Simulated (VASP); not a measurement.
# LaBi (Fm-3m) in VASP: notebook, part 2 of 2

VASP 6.6.1.

### 5 Relaxation of the atoms, PBEsol (a relaxed cell with its volume scaled by 1.02)

The input, INCAR:

```
SYSTEM = LaBi
PREC = Accurate
ENCUT = 600
EDIFF = 1E-7
ISMEAR = 1
SIGMA = 0.1
LREAL = .FALSE.
LASPH = .TRUE.
NELM = 80
ALGO = Fast
ISIF = 2
LWAVE = .FALSE.
LCHARG = .FALSE.
GGA = PS
IBRION = 2
NSW = 40
EDIFFG = -0.01
```

The input, KPOINTS:

```
regular mesh
0
G
  10 10 10
  0 0 0
```

The input, POSCAR:

```
LaBi                                    
1.0
    0.0000000000      3.2988976885      3.2988976885
    3.2988976885      0.0000000000      3.2988976885
    3.2988976885      3.2988976885      0.0000000000
  La              Bi            
     1     1
Direct
     0.0000000000000000    0.0000000000000000    0.0000000000000000
     0.5000000000000000    0.5000000000000000    0.5000000000000000
```

Potentials or basis: VASP PAW PBE potentials, release 64 (La, Bi_d).

Launch:

```sh
cat potpaw_PBE.64/La/POTCAR potpaw_PBE.64/Bi_d/POTCAR > POTCAR
mpirun -np 1 vasp_std > vasp.out
```

OUTCAR:

```text
SYSTEM = LaBi
   PREC = Accurate
   ENCUT = 600
   EDIFF = 1E-7
   ISMEAR = 1
   LREAL = .FALSE.
   LASPH = .TRUE.
   NELM = 80
   ISIF = 2
   GGA = PS
   IBRION = 2
   NSW = 40
   EDIFFG = -0.01

 ion  position               nearest neighbor table
   1  0.000  0.000  0.000-   2 3.30   2 3.30   2 3.30   2 3.30   2 3.30   2 3.30
   2  0.500  0.500  0.500-   1 3.30   1 3.30   1 3.30   1 3.30   1 3.30   1 3.30

  LATTYP: Found a face centered cubic cell.
 ALAT       =     6.5977953770

  Lattice vectors:

 A1 = (   0.0000000000,   3.2988976885,   3.2988976885)
 A2 = (   3.2988976885,   0.0000000000,   3.2988976885)
 A3 = (   3.2988976885,   3.2988976885,   0.0000000000)

Analysis of symmetry for initial positions (statically):
=====================================================================
 Subroutine PRICEL returns:
 Original cell was already a primitive cell.

 Routine SETGRP: Setting up the symmetry group for a
 face centered cubic supercell.

 Subroutine GETGRP returns: Found 48 space group operations
[... 165 lines left out ...]
  free energy    TOTEN  =       -11.77518727 eV

  energy without entropy =      -11.77516857  energy(sigma->0) =      -11.77518104

 E-fermi :   6.6831     XC(G=0):  -9.6570

 val. band max:        6.5785362021   @ k =   0.1000   0.0000   0.0000
 cond. band min:       6.6875743963   @ k =   0.1000   0.1000   0.0000
 fundamental gap:      0.1090381941
 Fermi energy:         6.6831126653

 k-point     1 :       0.0000    0.0000    0.0000
  band No.  band energies     occupation
      1     -26.0694      2.00000
      2     -14.9466      2.00000
      3     -14.9466      2.00000
      4     -14.8958      2.00000
      5     -14.8958      2.00000
      6     -14.8958      2.00000
[... 457 lines left out ...]
      4     -14.8982      2.00000
      5     -14.8877      2.00000
      6     -14.8874      2.00000
[... 9 lines left out ...]
     16       8.6842      0.00000
     17       8.7212      0.00000

 [... further k-points ...]

------------------------ aborting loop because EDIFF is reached ----------------------------------------

  FORCE on cell =-STRESS in cart. coord.  units (eV):
  Direction    XX          YY          ZZ          XY          YZ          ZX
  --------------------------------------------------------------------------------------
  -------------------------------------------------------------------------------------
  Total       -0.4631000     -0.4631000     -0.4631000     -0.0000000      0.0000000      0.0000000
  in kB      -10.3335336    -10.3335336    -10.3335336     -0.0000000      0.0000000      0.0000000
  external PRESSURE =     -10.3335336 kB  Pullay stress =       0.0000000 kB

 VOLUME and BASIS-vectors are now :
 -----------------------------------------------------------------------------
  energy-cutoff  :      600.00
  volume of cell :       71.80
      direct lattice vectors                 reciprocal lattice vectors
     0.000000000  3.298897688  3.298897688    -0.151565780  0.151565780  0.151565780
     3.298897688  0.000000000  3.298897688     0.151565780 -0.151565780  0.151565780
     3.298897688  3.298897688  0.000000000     0.151565780  0.151565780 -0.151565780

 POSITION                                       TOTAL-FORCE (eV/Angst)
 -----------------------------------------------------------------------------------
      0.00000      0.00000      0.00000         0.000000      0.000000      0.000000
      3.29890      3.29890      3.29890        -0.000000     -0.000000     -0.000000
 -----------------------------------------------------------------------------------
    total drift:                                0.000000     -0.000000      0.000000

  FREE ENERGIE OF THE ION-ELECTRON SYSTEM (eV)
  ---------------------------------------------------
  free  energy   TOTEN  =       -11.7751872676 eV

  energy  without entropy=      -11.7751685722  energy(sigma->0) =      -11.77518104

 reached required accuracy - stopping structural energy minimisation
```

OSZICAR:

```text
N       E                     dE             d eps       ncg     rms          rms(c)
DAV:   1     0.280656224789E+03    0.28066E+03   -0.12448E+04  1598   0.237E+03
DAV:   2     0.196816433901E+02   -0.26097E+03   -0.25838E+03  2230   0.410E+02
DAV:   3    -0.103380838445E+02   -0.30020E+02   -0.29221E+02  2326   0.183E+02
[... 37 lines left out ...]
RMM:  41    -0.117751866089E+02   -0.44280E-06   -0.53270E-06  1844   0.234E-02    0.704E-03
RMM:  42    -0.117751868984E+02   -0.28951E-06   -0.38449E-06  1817   0.221E-02    0.712E-03
RMM:  43    -0.117751871313E+02   -0.23287E-06   -0.32063E-06  1770   0.213E-02    0.714E-03
RMM:  44    -0.117751872489E+02   -0.11763E-06   -0.20918E-06  1714   0.199E-02    0.720E-03
RMM:  45    -0.117751873079E+02   -0.59021E-07   -0.15036E-06  1671   0.195E-02    0.721E-03
RMM:  46    -0.117751872676E+02    0.40326E-07   -0.49712E-07  1653   0.189E-02
   1 F= -.11775187E+02 E0= -.11775181E+02  d E =-.117752E+02
```

It took 6.9 min on 1 thread of Intel Xeon Platinum 8259CL at 2.50GHz (Skylake/Cascade Lake), shared host; peak memory 0.32 GiB.

Results:

```
Free energy             : -11.7752 eV
Pressure after relaxing : -1.0 GPa
Band gap on the k mesh  : none (metal or under the smearing width)
```

Final structure:
```cif
data_structure
_symmetry_space_group_name_H-M 'P 1'
_symmetry_Int_Tables_number 1
_cell_length_a 4.6653
_cell_length_b 4.6653
_cell_length_c 4.6653
_cell_angle_alpha 60.000
_cell_angle_beta 60.000
_cell_angle_gamma 60.000
_cell_volume 71.80
loop_
_atom_site_label
_atom_site_type_symbol
_atom_site_fract_x
_atom_site_fract_y
_atom_site_fract_z
_atom_site_occupancy
La1 La 0.00000 0.00000 0.00000 1
Bi1 Bi 0.50000 0.50000 0.50000 1
```

Caveat: the relaxation stopped at its first step, so nothing moved; the PAW data sets were made with another functional, which shifts forces and pressure a little; spin-orbit coupling is left out, which moves the levels of the heavy elements.

### 6 Relaxation of the atoms, PBEsol (a relaxed cell with its volume scaled by 1.06)

INCAR is that of step 5.

KPOINTS is that of step 5.

The input, POSCAR:

```
LaBi                                    
1.0
    0.0000000000      3.3414688057      3.3414688057
    3.3414688057      0.0000000000      3.3414688057
    3.3414688057      3.3414688057      0.0000000000
  La              Bi            
     1     1
Direct
     0.0000000000000000    0.0000000000000000    0.0000000000000000
     0.5000000000000000    0.5000000000000000    0.5000000000000000
```

Potentials or basis: VASP PAW PBE potentials, release 64 (La, Bi_d).

Launch:

```sh
cat potpaw_PBE.64/La/POTCAR potpaw_PBE.64/Bi_d/POTCAR > POTCAR
mpirun -np 1 vasp_std > vasp.out
```

It took 6.3 min on 1 thread of Intel Xeon Platinum 8259CL at 2.50GHz (Skylake/Cascade Lake), shared host; peak memory 0.32 GiB.

It converged, with:

| Item | Value |
| --- | --- |
| Free energy | -11.7422 eV |
| Pressure after relaxing | -2.7 GPa |
| Band gap on the k mesh | none (metal or under the smearing width) |

Final structure:
```yaml
crystal:
  lattice:
    - [0.00000, 3.34147, 3.34147]
    - [3.34147, 0.00000, 3.34147]
    - [3.34147, 3.34147, 0.00000]
  atoms:
    - { symbol: La, position: [0.00000, 0.00000, 0.00000] }
    - { symbol: Bi, position: [0.50000, 0.50000, 0.50000] }
```

Levels at points of the mesh, in eV from the Fermi level:
```tsv
k point	band 9	band 10	band 11	band 12	band 13	band 14	band 15	band 16	band 17
(0.00, 0.00, 0.00)	-16.48	-10.37	0.23	0.23	0.23	1.19	1.19	1.20	1.71
(0.50, 0.00, 0.00)	-16.45	-9.47	-3.19	-1.57	-1.57	1.62	1.82	1.82	1.98
(0.50, 0.50, 0.00)	-16.55	-9.98	-1.64	-0.33	-0.33	-0.20	1.85	1.89	1.93
```

Caveat: the relaxation stopped at its first step, so nothing moved; the PAW data sets were made with another functional, which shifts forces and pressure a little; spin-orbit coupling is left out, which moves the levels of the heavy elements.

### 7 Summary

```csv
task,cell,gap on the mesh (eV),pressure (GPa)
relaxation of cell and atoms,relaxed,none,0.0
relaxation of the atoms,atoms relaxed from: a relaxed cell with its volume scaled by 0.94,none,3.7
relaxation of the atoms,atoms relaxed from: a relaxed cell with its volume scaled by 1.02,none,-1.0
relaxation of the atoms,atoms relaxed from: a relaxed cell with its volume scaled by 1.06,none,-2.7
```

Alike in all rows: level PBEsol; potentials or basis VASP PAW PBE potentials, release 64 (La, Bi_d); no spin polarisation; k mesh 10 × 10 × 10; cutoff (eV) 600; smearing methfessel-paxton 0.1 eV.

Caveats: the relaxation stopped at its first step, so nothing moved; the PAW data sets were made with another functional, which shifts forces and pressure a little; spin-orbit coupling is left out, which moves the levels of the heavy elements.

Total energies depend on the potentials used, so only differences within one code and one set of settings carry meaning.
